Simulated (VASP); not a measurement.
# CaF2 (Fluorite) (Fm-3m) in VASP: a series of runs, part 2 of 2

VASP 6.6.1.

## 3. Dielectric tensor, LDA

Contents of INCAR:

```
PREC     = Accurate       # precision mode
ENCUT    = 600            # plane-wave cutoff, eV
EDIFF    = 1E-8           # SCF threshold, eV
ISMEAR   = 0              # smearing method
SIGMA    = 0.03           # smearing width, eV
LREAL    = False          # projectors in reciprocal space
LASPH    = True           # aspherical terms in the spheres
NELM     = 80             # most SCF steps
ALGO     = Normal         # electronic algorithm
ISIF     = 2              # what is computed and relaxed
LWAVE    = False          # write WAVECAR
LCHARG   = False          # write CHGCAR
LEPSILON = True           # dielectric tensor by DFPT
KPAR     = 2
```

Contents of KPOINTS:

```
Automatic mesh
0
Monkhorst-Pack
  14 14 14
```

Contents of POSCAR:

```
CaF2                                    
1.0
    0.0000000000      2.6669704920      2.6669704920
    2.6669704920     -0.0000000000      2.6669704920
    2.6669704920      2.6669704920      0.0000000000
  Ca              F             
     1     2
Direct
     1.0000000000000000    0.0000000000000000    1.0000000000000000
     0.2500000000000000    0.2500000000000000    0.2500000000000000
     0.7500000000000000    0.7500000000000000    0.7500000000000000
```

Potentials or basis: VASP PAW LDA potentials, release 64 (Ca_sv, F).

Started as:

```
cat potpaw_LDA.64/Ca_sv/POTCAR potpaw_LDA.64/F/POTCAR > POTCAR
mpirun -np 2 vasp_std > vasp.out
```

OUTCAR:

```text
PREC = Accurate
   ENCUT = 600
   EDIFF = 1E-8
   ISMEAR = 0
   LREAL = False
   LASPH = True
   NELM = 80
   ISIF = 2
   LEPSILON = True

 ion  position               nearest neighbor table
   1  0.000  0.000  0.000-   3 2.31   3 2.31   2 2.31   2 2.31   3 2.31   2 2.31   3 2.31   2 2.31

   2  0.250  0.250  0.250-   1 2.31   1 2.31   1 2.31   1 2.31
   3  0.750  0.750  0.750-   1 2.31   1 2.31   1 2.31   1 2.31

  LATTYP: Found a face centered cubic cell.
 ALAT       =     5.3339409840

  Lattice vectors:

 A1 = (   0.0000000000,   2.6669704920,   2.6669704920)
 A2 = (   2.6669704920,   0.0000000000,   2.6669704920)
 A3 = (   2.6669704920,   2.6669704920,   0.0000000000)

Analysis of symmetry for initial positions (statically):
=====================================================================
 Subroutine PRICEL returns:
 Original cell was already a primitive cell.

 Routine SETGRP: Setting up the symmetry group for a
 face centered cubic supercell.

 Subroutine GETGRP returns: Found 48 space group operations
 (whereof 48 operations were pure point group operations)
 out of a pool of 48 trial point group operations.

The static configuration has the point symmetry O_h .

Analysis of symmetry for dynamics (positions and initial velocities):
=====================================================================
 Subroutine PRICEL returns:
 Original cell was already a primitive cell.

 Routine SETGRP: Setting up the symmetry group for a
 face centered cubic supercell.

 Subroutine GETGRP returns: Found 48 space group operations
 (whereof 48 operations were pure point group operations)
 out of a pool of 48 trial point group operations.

[... 642 lines left out ...]
 ------------------------------------------------------
           2.479463     0.000000    -0.000000
           0.000000     2.479463     0.000000
           0.000000     0.000000     2.479463
 ------------------------------------------------------

 Free energy of the ion-electron system (eV)
  ---------------------------------------------------
  ---------------------------------------------------
  free energy    TOTEN  =        -0.15117946 eV

  energy without entropy =       -0.15117946

------------------------ aborting loop because EDIFF is reached ----------------------------------------

--------------------------------------- Ionic step        2  -------------------------------------------

------------------------ aborting loop because EDIFF is reached ----------------------------------------

--------------------------------------- Ionic step        3  -------------------------------------------

 Free energy of the ion-electron system (eV)
  ---------------------------------------------------
  ---------------------------------------------------
  free energy    TOTEN  =        -0.15117942 eV

  energy without entropy =       -0.15117942

------------------------ aborting loop because EDIFF is reached ----------------------------------------

 PIEZOELECTRIC TENSOR FIELD DIRECTION 3  (e Angst)
 -----------------------------------------------------------------------------
     0.00011  0.00000 -0.00000           (  0.00000  0.00000  0.00000)
    -0.00000  0.00011  0.00000           (  0.00000  0.00000  0.00000)
     0.00000 -0.00000 -0.00015           (  0.00000  0.00000 -0.00001)

 PIEZOELECTRIC TENSOR FIELD DIRECTION 3  (C/m^2)
 -----------------------------------------------------------------------------
     0.00004  0.00000 -0.00000
    -0.00000  0.00004  0.00000
     0.00000 -0.00000 -0.00006

 MACROSCOPIC STATIC DIELECTRIC TENSOR (including local field effects in DFT)
 ------------------------------------------------------
           2.359694    -0.000000    -0.000000
           0.000000     2.359694     0.000000
           0.000000     0.000000     2.359694
 ------------------------------------------------------

 PIEZOELECTRIC TENSOR (including local field effects)  for field in x, y, z        (e  Angst)
          XX          YY          ZZ          XY          YZ          ZX
  --------------------------------------------------------------------------------
  x     0.00000     0.00000     0.00000     0.00000     0.00000     0.00000
  y     0.00000     0.00000     0.00000     0.00000     0.00000     0.00000
  z     0.00000     0.00000     0.00000     0.00000     0.00000     0.00000

 PIEZOELECTRIC TENSOR (including local field effects)  for field in x, y, z        (C/m^2)
          XX          YY          ZZ          XY          YZ          ZX
  --------------------------------------------------------------------------------
  x     0.00000     0.00000     0.00000     0.00000     0.00000     0.00000
  y     0.00000     0.00000     0.00000     0.00000     0.00000     0.00000
  z     0.00000     0.00000     0.00000     0.00000     0.00000     0.00000

 BORN EFFECTIVE CHARGES (including local field effects) (in |e|, cummulative output)
 ---------------------------------------------------------------------------------
 ion    1
    1     2.37715     0.00000     0.00000
    2     0.00000     2.37715     0.00000
    3     0.00000     0.00000     2.37715
 ion    2
    1    -1.18858     0.00000     0.00000
    2     0.00000    -1.18858     0.00000
    3     0.00000     0.00000    -1.18858
 ion    3
    1    -1.18858     0.00000     0.00000
    2     0.00000    -1.18858     0.00000
    3     0.00000     0.00000    -1.18858
```

stdout:

```text
POSCAR found type information on POSCAR CaF
 POSCAR found :  2 types and       3 ions
 scaLAPACK will be used
 LDA part: xc-table for (Slater(with rela. corr.)+CA(PZ))
 , standard interpolation
 -----------------------------------------------------------------------------
|                                                                             |
|           W    W    AA    RRRRR   N    N  II  N    N   GGGG   !!!           |
[... 38 lines left out ...]
  Direction:   1
 dielectric tensor                  component  1 :     2.360     0.003    -0.003
 Linear response to external field, progress :
  Direction:   2
 dielectric tensor                  component  2 :     0.003     2.360    -0.003
 Linear response to external field, progress :
  Direction:   3
 dielectric tensor                  component  3 :     0.002    -0.002     2.360
 Born effective charges drift removed
```

It took 40 min on 2 MPI ranks of Intel Xeon Platinum 8259CL at 2.50GHz (Skylake/Cascade Lake), shared host; peak memory 1.2 GiB.

What came out:

```
Electronic dielectric tensor (diagonal) : 2.36
Born charges (mean of the diagonal)     : Ca +2.38; F -1.19 e
```

Levels at points of the mesh, in eV from the valence-band top:
```csv
k point,band 8,band 9,band 10,band 11,band 12,band 13,band 14,band 15,band 16
"(0.04, 0.04, 0.04)",-2.39,-2.39,-0.28,-0.27,-0.27,7.38,9.31,9.31,11.76
```

Electronic dielectric tensor:
```
2.36 0.00 0.00
0.00 2.36 0.00
0.00 0.00 2.36
```

Born effective charge tensors (e):
atom 1, Ca
```
2.38 0.00 0.00
0.00 2.38 0.00
0.00 0.00 2.38
```
atom 2, F
```
-1.19  0.00  0.00
 0.00 -1.19  0.00
 0.00  0.00 -1.19
```
atom 3, F
```
-1.19  0.00  0.00
 0.00 -1.19  0.00
 0.00  0.00 -1.19
```

## 4. Phonons, LDA, target pressure -1.5 GPa, at which the enthalpy is minimised

Contents of POSCAR:

```
CaF2
1.0
   -0.0000000000      2.6673359631      2.6673359631
    2.6673359631     -0.0000000000      2.6673359631
    2.6673359631      2.6673359631      0.0000000000
  Ca              F
     1     2
Direct
     0.0000000000000000    1.0000000000000000    0.0000000000000000
     0.2500000000000000    0.2500000000000000    0.2500000000000000
     0.7500000000000000    0.7500000000000000    0.7500000000000000
```

Contents of INCAR.step1:

```
PREC     = Accurate       # precision mode
ENCUT    = 600            # plane-wave cutoff, eV
EDIFF    = 1E-8           # SCF threshold, eV
ISMEAR   = 0              # smearing method
SIGMA    = 0.03           # smearing width, eV
LREAL    = False          # projectors in reciprocal space
LASPH    = True           # aspherical terms in the spheres
NELM     = 80             # most SCF steps
ALGO     = Normal         # electronic algorithm
ISIF     = 3              # what is computed and relaxed
LWAVE    = False          # write WAVECAR
LCHARG   = False          # write CHGCAR
PSTRESS  = -15.0        
KPAR     = 2            
IBRION   = 2              # ionic algorithm
NSW      = 40             # ionic steps
EDIFFG   = -0.002         # ionic threshold
```

Contents of INCAR.step2:

```
PREC     = Accurate       # precision mode
ENCUT    = 600            # plane-wave cutoff, eV
EDIFF    = 1E-8           # SCF threshold, eV
ISMEAR   = 0              # smearing method
SIGMA    = 0.03           # smearing width, eV
LREAL    = False          # projectors in reciprocal space
LASPH    = True           # aspherical terms in the spheres
NELM     = 80             # most SCF steps
ALGO     = Normal         # electronic algorithm
ISIF     = 2              # what is computed and relaxed
LWAVE    = False          # write WAVECAR
LCHARG   = False          # write CHGCAR
PSTRESS  = -15.0        
KPAR     = 2            
IBRION   = 6              # ionic algorithm
NFREE    = 2            
POTIM    = 0.015          # step
NSW      = 1              # ionic steps
```

Contents of KPOINTS:

```
Automatic mesh
0
Gamma
  8 8 8
```

Potentials or basis: VASP PAW LDA potentials, release 64 (Ca_sv, F).

Started as:

```
cat potpaw_LDA.64/Ca_sv/POTCAR potpaw_LDA.64/F/POTCAR > POTCAR
cp INCAR.step1 INCAR
mpirun -np 2 vasp_std > vasp.out
cp CONTCAR POSCAR
cp INCAR.step2 INCAR
mpirun -np 2 vasp_std > vasp.out
```

OUTCAR:

```text
PREC = Accurate
   ENCUT = 600
   EDIFF = 1E-8
   ISMEAR = 0
   LREAL = False
   LASPH = True
   NELM = 80
   ISIF = 2
   PSTRESS = -15.0
   IBRION = 6
   NFREE = 2
   POTIM = 0.015
   NSW = 1

 ion  position               nearest neighbor table
   1  0.000  0.000  0.000-   3 2.32   3 2.32   3 2.32   2 2.32   3 2.32   2 2.32   2 2.32   2 2.32

   2  0.250  0.250  0.250-   1 2.32   1 2.32   1 2.32   1 2.32
   3  0.750  0.750  0.750-   1 2.32   1 2.32   1 2.32   1 2.32
[... 863 lines left out ...]
  z     0.00000     0.00000     0.00000     0.00000     0.00000     0.00000

 INTERNAL STRAIN TENSOR FOR ION    3 for displacements in x,y,z  (eV/Angst):
          X           Y           Z          XY          YZ          ZX
  --------------------------------------------------------------------------------
  x     0.00000     0.00000     0.00000     0.00000     3.21496     0.00000
  y     0.00000    -0.00000     0.00000     0.00000     0.00000     3.21496
  z     0.00000     0.00000    -0.00000     3.21496     0.00000     0.00000

 Eigenvectors and eigenvalues of the dynamical matrix
 ----------------------------------------------------

   1 f  =    9.911310 THz    62.274599 2PiTHz  330.605722 cm-1    40.989867 meV
             X         Y         Z           dx          dy          dz
      0.000000  0.000000  0.000000     0.000000   -0.000000   -0.000000
      1.340347  1.340347  1.340347     0.523077   -0.471424    0.064417
      4.021040  4.021040  4.021040    -0.523077    0.471424   -0.064417
[... 43 lines left out ...]
   9 f/i=    0.012923 THz     0.081197 2PiTHz    0.431060 cm-1     0.053445 meV
             X         Y         Z           dx          dy          dz
      0.000000  0.000000  0.000000     0.035880   -0.034968   -0.713610
      1.340347  1.340347  1.340347     0.024781   -0.024151   -0.492877
      4.021040  4.021040  4.021040     0.024781   -0.024151   -0.492877

 ELASTIC MODULI CONTR FROM IONIC RELAXATION (kBar)
 Direction    XX          YY          ZZ          XY          YZ          ZX
 --------------------------------------------------------------------------------
 XX          -0.0000     -0.0000     -0.0000     -0.0000     -0.0000     -0.0000
 YY          -0.0000     -0.0000     -0.0000     -0.0000     -0.0000      0.0000
 ZZ          -0.0000     -0.0000     -0.0000      0.0000     -0.0000     -0.0000
 XY          -0.0000     -0.0000      0.0000   -112.5776      0.0000      0.0000
 YZ          -0.0000     -0.0000     -0.0000      0.0000   -112.5776     -0.0000
 ZX          -0.0000      0.0000     -0.0000      0.0000     -0.0000   -112.5776
 --------------------------------------------------------------------------------
```

OSZICAR.step1:

```text
N       E                     dE             d eps       ncg     rms          rms(c)
DAV:   1     0.238901337053E+03    0.23890E+03   -0.15299E+04   928   0.172E+03
[... 28 lines left out ...]
DAV:   2    -0.190091323047E+02    0.58806E-03   -0.29657E-03   960   0.453E-01    0.492E-02
DAV:   3    -0.190090747907E+02    0.57514E-04   -0.11415E-04  1320   0.137E-01    0.215E-02
DAV:   4    -0.190090666699E+02    0.81209E-05   -0.76504E-05  1480   0.709E-02    0.819E-03
DAV:   5    -0.190090668744E+02   -0.20449E-06   -0.12257E-06  1048   0.116E-02    0.732E-03
DAV:   6    -0.190090682367E+02   -0.13623E-05   -0.24186E-06  1528   0.130E-02    0.154E-03
DAV:   7    -0.190090682254E+02    0.11266E-07   -0.87466E-08  1168   0.386E-03    0.427E-04
DAV:   8    -0.190090682323E+02   -0.68512E-08   -0.14452E-08  1088   0.144E-03
   3 F= -.19369773E+02 E0= -.19369773E+02  d E =-.258698E-02
```

Run time: 2.1 min. Hardware: 2 MPI ranks of Intel Xeon Platinum 8259CL at 2.50GHz (Skylake/Cascade Lake), shared host; peak memory 0.23 GiB.

What came out:

* Relaxed volume: 12.84 Å³/atom
* Relaxed cell: a = 3.791 Å, b = 3.791 Å, c = 3.791 Å, α = 60.00°, β = 60.00°, γ = 60.00°
* Space group after relaxing (to 0.05 Å): Fm-3m (No. 225)
* Highest phonon frequency at Γ, LO-TO splitting left out: 331 cm⁻¹

The path:
```csv
step,energy change (eV),largest force (eV/Å),pressure (GPa),volume (Å³)
1,0.0000,0.0000,-0.04,37.95
2,0.0034,0.0000,-1.66,38.59
3,0.0028,0.0000,-1.50,38.53
```

Final structure:
```cif
data_structure
_symmetry_space_group_name_H-M 'P 1'
_symmetry_Int_Tables_number 1
_cell_length_a 3.7911
_cell_length_b 3.7911
_cell_length_c 3.7911
_cell_angle_alpha 60.000
_cell_angle_beta 60.000
_cell_angle_gamma 60.000
_cell_volume 38.53
loop_
_atom_site_label
_atom_site_type_symbol
_atom_site_fract_x
_atom_site_fract_y
_atom_site_fract_z
_atom_site_occupancy
Ca1 Ca 0.00000 0.00000 0.00000 1
F1 F 0.25000 0.25000 0.25000 1
F2 F 0.75000 0.75000 0.75000 1
```

Phonon frequencies in cm⁻¹ (negative: imaginary):
| q point | frequencies |
| --- | --- |
| (0.000, 0.000, 0.000) | 0 0 0 272 272 272 331 331 331 |
